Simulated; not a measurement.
# Y2Be2SiO7, one structure, two calculations

Cell: a computed structure from the Materials Project (it need not be an observed phase).

Space group P-42_1m (No. 113); a = 7.3494, c = 4.8014 Å.

```
site  Wyckoff  site symmetry       x       y       z
   Y       4e            ..m  0.1590  0.3410  0.5075
  Be       4e            ..m  0.1367  0.6367  0.0402
  Si       2a           -4..  0.5000  0.5000  0.0000
 O11       8f              1  0.9183  0.1629  0.1988
 O19       4e            ..m  0.6413  0.8587  0.2911
 O23       2c           2.mm  0.5000  0.0000  0.8186
```

One atom of each set is listed.

First run. Method: Kohn–Sham DFT, PBE, plane waves and PAW, scalar-relativistic, 420 eV cutoff, Γ-centred 3×3×4 k-points, Fermi–Dirac smearing 0.02 eV.

```tsv
site	V_zz (10²¹ V/m²)	η
Y	-11.54	0.18
Be	-0.44	0.60
Si	0.33	0.00
O11	4.48	0.30
O19	1.26	0.19
O23	-0.72	0.60
```

Second run. The same atoms and settings, except that the functional is r2SCAN and the cutoff is 500 eV.

Question: What does the second run give?

Answer: 

```json
{"site": "Y", "V_zz": "-11.78", "η": "0.17", "change of V_zz": "-0.24"}
{"site": "Be", "V_zz": "-0.43", "η": "0.60", "change of V_zz": "+0.01"}
{"site": "Si", "V_zz": "0.30", "η": "0.00", "change of V_zz": "-0.03"}
{"site": "O11", "V_zz": "4.39", "η": "0.32", "change of V_zz": "-0.09"}
{"site": "O19", "V_zz": "1.23", "η": "0.27", "change of V_zz": "-0.03"}
{"site": "O23", "V_zz": "0.57", "η": "0.93", "change of V_zz": "–"}
```

The largest change of V_zz along a kept axis is on Y, from -11.54 to -11.78. In per cent, |V_zz| changes by +2 on Y, -2 on O (all sites that start above 0.5, bar those whose gradient vanishes or changes sign or whose main axis turns by over 40°). On O23 the largest principal value lies along another axis in the second run, so the two V_zz can't be compared directly.

Without spin–orbit coupling (the program notes it for Y) the gradients can shift by some per cent, and by up to a factor of two, as the program warns.
For the second run: At this cell the r2SCAN pressure is -5 GPa, so with r2SCAN the cell would shrink if it were relaxed. The entry's cell may itself be off. The largest force is 0.4 eV/Å, so the atoms aren't at the calculated equilibrium and relaxing them would move these values.

Of two timed runs behind this (inputs of 24 atoms), the shorter needed 29 s of wall time and the longer 58 s, on one thread of Intel Xeon Platinum 8259CL (Skylake/Cascade Lake). Launch command: `dft run input.yaml --threads 1 --pin off --max-ram 2560MiB --backend cpu --events-out ev --progress --plain --runs-dir out`. The hosts were shared, and the program was a development build.
